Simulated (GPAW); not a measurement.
Runs of GPAW 26.7.0 on AlP. It takes space group F-43m (No. 216, cubic). The conventional cell has a = 5.451 Å, b = 5.451 Å, c = 5.451 Å, α = 90.00°, β = 90.00°, γ = 90.00°. P (site symmetry -43m) is surrounded by 4 Al at 2.36 Å. Al (site symmetry -43m) is surrounded by 4 P at 2.36 Å. 

```csv
task,level,potentials or basis,k mesh,cutoff (eV),maxiter,band path,band points,ranks,mesh quality,gap on the mesh (eV)
band structure,optPBE-vdW,"GPAW PAW data sets (gpaw-data 1.2.1), pw",8 × 8 × 8,600,150,"GXWKGLUWLK,UX",80,-,not flagged,1.70
band structure,GLLB-SC,"the program's PAW data sets (release 1.2.1) made for this functional, pw",8 × 8 × 8,600,150,"GXWKGLUWLK,UX",60,-,not flagged,2.74
single point,PBE0,"GPAW PAW data sets (gpaw-data 1.2.1), pw",5 × 5 × 5,450,60,-,-,4,coarse,3.21
single point,HSE06,"GPAW PAW data sets (gpaw-data 1.2.1), pw",5 × 5 × 5,450,60,-,-,4,coarse,(b)
single point,HSE03,"GPAW PAW data sets (gpaw-data 1.2.1), pw",4 × 4 × 4,450,60,-,-,-,coarse,2.38
single point,PBE0,"GPAW PAW data sets (gpaw-data 1.2.1), pw",6 × 6 × 6,450,60,-,-,8,not flagged,(a)
```

Alike in all rows: no spin polarisation; cell as given; smearing fermi-dirac 0.05 eV.

Fill in the values left out.

(a) 2.93; (b) 2.57.

Caveats: some runs use coarse meshes; an odd mesh through Γ misses points on the zone boundary, where band edges often lie (some runs); the GLLB-SC gap is the Kohn-Sham gap of the path plus the derivative discontinuity (some runs); a model potential gives levels but no total energy (some runs); exact exchange converges slowly with the k mesh, and this mesh is small (some runs).

Wall-clock times with 2 atoms in the input: GLLB-SC band structure, 23 s on one thread; optPBE-vdW band structure, 25 s on one thread; HSE06 single point, 3 min on 4 MPI ranks; PBE0 single point (2 runs), 4.1 min each on 4 to 8 MPI ranks; HSE03 single point, 5.5 min on one thread. They ran on Arm Neoverse V2 or Intel Xeon 6975P-C (Granite Rapids). The times give a sense of scale, and aren't a controlled comparison. The hosts were shared, so the times are rough.
